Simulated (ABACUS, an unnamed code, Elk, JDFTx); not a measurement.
**Fitting the PBE energy curve of LiF**

Symmetry: Fm-3m, No. 225, cubic system. The conventional cell has a = 4.028 Å, b = 4.028 Å, c = 4.028 Å, α = 90.00°, β = 90.00°, γ = 90.00°. F (site symmetry m-3m) is surrounded by 6 Li at 2.01 Å. Li (site symmetry m-3m) has 6 F at 2.01 Å as nearest neighbours.

The cell was scaled at fixed shape and fractions and run with JDFTx, PseudoDojo-SR-PBE-0.5-standard with smoothed tails, cutoff 1143 eV; PBE, k mesh 11 × 11 × 11 on the cell of 2 atoms, fermi-dirac occupations of 0.05 eV, no spin polarisation, no spin-orbit coupling. Energies are those that the program minimises, any entropy of the smearing included.

| V (Å³/atom) | energy over the lowest row (meV/atom) |
| --- | --- |
| 7.6790 | 14.103 |
| 7.8424 | ? |
| 8.0058 | 3.661 |
| 8.1692 | 1.066 |
| 8.3326 | 0.000 |
| 8.4959 | 0.313 |
| 8.6593 | 1.874 |

Q: Fit the third-order Birch-Murnaghan form, give V0, B0 and B′, and predict the energy left open.

A: With y = (V0/V)^(2/3), E = E0 + (9 V0 B0/16) [(y - 1)³ B′ + (y - 1)² (6 - 4y)]. Least squares through the rows shown give V0 = 8.3750 Å³/atom, E0 = -0.046 meV, B0 = 67.53 GPa (1 eV/Å³ = 160.218 GPa) and B′ = 4.16, with a largest miss of 0.001 meV. At V = 7.8424 the form with these constants gives 7.945 meV; the run gave 7.944 meV an atom. Other set-ups at this level, from all their volumes (Å³/atom, GPa): ABACUS, PseudoDojo NC SR 0.4.1 PBE standard, plane waves: V0 8.374, B0 67.46; the unnamed code, unnamed-code PAW (earlier soft set): V0 8.412, B0 66.98; the unnamed code, PseudoDojo standard: V0 8.375, B0 67.51; Elk, all-electron APW+lo, large basis: V0 8.405, B0 66.77.

Wall-clock times with 2 atoms in the input, where recorded: PBE equation of state in the unnamed code (2 runs), 4.8 to 8 s each on 1 to 2 threads. The times give a sense of scale. The hosts were shared, and the unnamed code was a development build.
